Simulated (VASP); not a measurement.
# Si: X-ray absorption by the Bethe-Salpeter equation

Si, Fd-3m (no. 227), 2 atoms in the cell. PBE, X-ray absorption, Bethe-Salpeter equation; PAW potentials Si_GW (PBE set).

| ANTIRES | LADDER | LHARTREE | Onset on the program's own scale (eV) | Main peak above the onset (eV) | Time (s) |
|---|---|---|---|---|---|
| 0 | False | False | 102.5 | 12.2 | 24 |
| 0 | False | default | 102.5 | 12.3 | 28 |
| 0 | default | default | 101.6 | 12.5 | 29 |
| 2 | default | default | 101.6 | 12.5 | 50 |

Limits: The mesh equals 4 x 4 x 4 on the small cell, too coarse for the fine shape.

## Input of the first row

INCAR.step1:
```
GGA = PE
PREC = Normal
ENCUT = 250
EDIFF = 1E-8
ISMEAR = 0
SIGMA = 0.01
LASPH = True
LCHARG = False
LWAVE = True
ALGO = Normal
```

INCAR.step2, as INCAR.step1 but for:
```
- ALGO = Normal
+ ALGO = Exact
+ NELM = 1
+ NBANDS = 64
+ LOPTICS = True
+ ISTART = 1
```

INCAR.step3:
```
GGA = PE
PREC = Normal
ENCUT = 250
EDIFF = 1E-8
ISMEAR = 0
SIGMA = 0.01
LASPH = True
LCHARG = False
LWAVE = True
ALGO = EVGW0
NELMGW = 1
NBANDS = 64
ENCUTGW = 150
NOMEGA = 48
PRECFOCK = Fast
ISTART = 1
NBANDSGW = 24
KPAR = 4
```

INCAR.step4:
```
GGA = PE
PREC = Normal
ENCUT = 250
EDIFF = 1E-8
ISMEAR = 0
SIGMA = 0.01
LASPH = True
LCHARG = False
LWAVE = False
ALGO = BSE
NBANDS = 64
ENCUTGW = 150
NBANDSO = 0
NBANDSV = 12
ICORELEVEL = 2
CLNT = 1
CLN = 2
CLL = 1
CH_AMPLIFICATION = 1000.0
PRECFOCK = Fast
ISTART = 1
ANTIRES = 0
CSHIFT = 0.3
LADDER = False
LHARTREE = False
```

KPOINTS:
```
k-points
0
Gamma
  4 4 4
```

POSCAR:
```
Si
1.0
    0.0000000000      2.7218511865      2.7218511865
    2.7218511865      0.0000000000      2.7218511865
    2.7218511865      2.7218511865      0.0000000000
Si Si
1 1
Direct
    0.5000000000      0.5000000000      0.5000000000
    0.7500000000      0.7500000000      0.7500000000
```

Commands (each step's output is kept before the next begins):
```
cat potpaw_PBE.64/Si_GW/POTCAR potpaw_PBE.64/Si_GW/POTCAR > POTCAR
cp INCAR.step1 INCAR
mpirun -np 4 vasp_std > vasp.out
cp INCAR.step2 INCAR
mpirun -np 4 vasp_std > vasp.out
cp INCAR.step3 INCAR
mpirun -np 4 vasp_std > vasp.out
cp INCAR.step4 INCAR
mpirun -np 4 vasp_std > vasp.out
```

Changes of the last row against the first:
```
(step 4)
- ANTIRES = 0
- LADDER = False
- LHARTREE = False
+ ANTIRES = 2
```

VASP 6.6.1 took 24 s on 4 cores (Intel Xeon Platinum 8259CL @ 2.50GHz (Skylake/Cascade Lake)), a shared host.
